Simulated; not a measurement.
The following input was run with an electronic-structure code.

```yaml
crystal:
  lattice:
    - [1.925, 1.1113992682, 5.82]
    - [-1.925, 1.1113992682, 5.82]
    - [0.0, -2.2227985364, 5.82]
  atoms:
    - { symbol: Cd, position: [0.0, 0.0, 0.0] }
    - { symbol: Cl, position: [0.25, 0.25, 0.25] }
    - { symbol: Cl, position: [0.75, 0.75, 0.75] }
basis:
  ecutwfc: 500
kpoints:
  mp_grid: { grid: [9, 9, 9] }
hamiltonian:
  xc: r2scan
scf:
  occupations: { method: gaussian, width: 0.02 }
output:
  forces: true
  stress: true
  eigenvalues: true
relax:
  adjacent_minimum: "off"
  f_tol: 0.005
  max_steps: 80
  cell: { stress_tol: 0.05 }
```

Run as
```bash
dft run input.yaml --threads 1 --pin off --max-ram 2560MiB --backend cpu --events-out ev --progress --plain --runs-dir out
```

These are results of DFT r2SCAN, scalar-relativistic, plane waves, PAW, not measurements.

Abridged output (final results; tables in files aren't shown):

```
SCF 7 converged in 5 iterations: F = -10439.349480 eV  dr2 = 8.27e-12
SCF converged after 5 iterations
Free energy (F): -10439.349480 eV
Harris-Foulkes:  -10439.349480 eV  (|F-HF|=2.00e-11)
Internal energy: -10439.349480 eV  (E = F + TS)
E sigma→0 (E₀):  -10439.349480 eV
Fermi energy:    4.998235 eV
--- Per-component energies (eV) ---
  E_band       = -619.630067
  E_kinetic    = 826.338950
  E_local      = -5237.416106  (includes V_loc(G=0)·N_el)
  E_nonlocal   = 93.491745
  E_hartree    = 2367.684412
  E_xc         = -375.563168
  E_vxc        = -513.343519  (∫ρ·V_xc dr)
  E_paw        = -5441.220990  (= ΣΔE_a)
  E_vpaw       = -555.128204  (= ΣTr[D̂ρ^β])
  E_aug_tail   = 0.000079  (compensation charges beyond the density's cutoff)
  E_vtau       = 31.058015  (kinetic-family band-sum trace: ∫τ·v_τ [+ j·A + Jᵃ·Aᵃ] dr)
  E_ewald      = -2671.826818
  E_core_change = -0.837584  (= ΣΔE_core)
  E_smearing   =  0.000000  (= −TS)
--- Forces (eV/Å), atoms counted from 1 ---
  atom   1  Cd     0.00000000     0.00000000     0.00000000
  atom   2  Cl     0.00000000     0.00000000     0.00266889
  atom   3  Cl     0.00000000     0.00000000    -0.00266889
--- Stress (GPa, compression-positive) ---
       -0.019478       0.000000       0.000000
        0.000000      -0.019478       0.000000
        0.000000       0.000000       0.007178
  P = ⅓ Tr σ = -0.0106 GPa (-0.106 kbar)
--- Band table (eV; the first three rows and the last of 85) ---
  k-point 0: bands = ["-99.9107", "-60.0939", "-60.0908", "-60.0908", "-11.3118", "-10.6436", "-3.7713", "-3.7713", "-3.5823", "-3.3486", "-3.3486", "0.0741", "2.2845", "2.2845", "2.6517", "2.7684", "2.7684", "7.1102", "9.7769", "12.7200", "12.7200"]
  k-point 1: bands = ["-99.9107", "-60.0939", "-60.0909", "-60.0908", "-11.2586", "-10.6469", "-3.7477", "-3.7304", "-3.5511", "-3.3596", "-3.3511", "0.0902", "1.9437", "2.1921", "2.4715", "2.6949", "2.7494", "7.5124", "10.1903", "12.0683", "12.9294"]
  k-point 2: bands = ["-99.9107", "-60.0939", "-60.0913", "-60.0909", "-11.1179", "-10.6564", "-3.6988", "-3.6370", "-3.4622", "-3.3839", "-3.3423", "0.0926", "1.3172", "1.9058", "1.9495", "2.6535", "2.7162", "8.2560", "10.8526", "11.7265", "13.3827"]
  k-point 84: bands = ["-99.9107", "-60.0939", "-60.0909", "-60.0908", "-11.1603", "-10.7644", "-3.7454", "-3.7366", "-3.5202", "-3.3597", "-3.3509", "0.4452", "1.8217", "2.0355", "2.1087", "2.6127", "2.8323", "8.2102", "10.2026", "12.5750", "13.1120"]
--- Relaxed structure (6 steps of the walk, 5 accepted, 1 SCFs on fresh bases) ---
  F+E_penalty+E_count = -10439.34948040 eV   max|allowed force component| = 2.669e-3 eV/Å   (the final SCF, on the basis selected at the relaxed cell)
  cell:  # Å, volume = 78.2988 Å³
    - [1.93049607, 1.11457242, 6.06494314]
    - [-1.93049607, 1.11457242, 6.06494314]
    - [0.0, -2.22914485, 6.06494314]
  atoms:
    - { symbol: Cd, position: [0.0, 0.0, 0.0] }
    - { symbol: Cl, position: [0.25474019, 0.25474019, 0.25474019] }
    - { symbol: Cl, position: [0.74525980, 0.74525980, 0.74525980] }
```

The relaxation met its thresholds.

Time: 57 s on 1 thread of Intel(R) Xeon(R) Platinum 8559C (Emerald Rapids) (shared host), peak memory 0.76 GiB.

The cell holds layers, and r2SCAN describes their binding at middle range but leaves out its long-range dispersion part.